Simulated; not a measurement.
# Compressing NbRu

The calculation used an electronic-structure code, DFT PBEsol, scalar-relativistic, plane waves, PAW. (420 eV cutoff, 14×14×14 k-mesh, Gaussian smearing of 0.10 eV, no spin polarisation)

Reference structure (relaxed):

```yaml
crystal:
  lattice:
    - [3.13919, 0.00000, 0.00000]
    - [0.00000, 3.13919, 0.00000]
    - [0.00000, 0.00000, 3.13919]
  atoms:
    - { symbol: Nb, position: [0.00000, 0.00000, 0.00000] }
    - { symbol: Ru, position: [0.50000, 0.50000, 0.50000] }
```

Cell and atoms are relaxed at each pressure within the symmetry of the start, at zero temperature, so transitions that lower the symmetry aren't seen. The k-mesh given is that at zero pressure and may differ at others.

(1) Give the structure at -3 GPa.

Answers

(1)
```yaml
crystal:
  lattice:
    - [3.15185, 0.00000, 0.00000]
    - [0.00000, 3.15185, 0.00000]
    - [0.00000, 0.00000, 3.15185]
  atoms:
    - { symbol: Nb, position: [0.00000, 0.00000, 0.00000] }
    - { symbol: Ru, position: [0.50000, 0.50000, 0.50000] }
```
The structure is cubic, space group Pm-3m (No. 221). The conventional cell has a = 3.152 Å, b = 3.152 Å, c = 3.152 Å, α = 90.00°, β = 90.00°, γ = 90.00°. Around Nb (site symmetry m-3m) lie 8 Ru at 2.73 Å. Ru (site symmetry m-3m) has 8 Nb at 2.73 Å as nearest neighbours.

Time and hardware: 7 of the runs behind this (inputs of 2 atoms) took 15 to 51 s of wall time each (median 17 s), on one thread of Arm Neoverse V1 or Intel Xeon at 2.5 GHz (Skylake/Cascade Lake). Among them: PBEsol cell relaxation, 51 s. The hosts were shared with other jobs. The program was a development build.
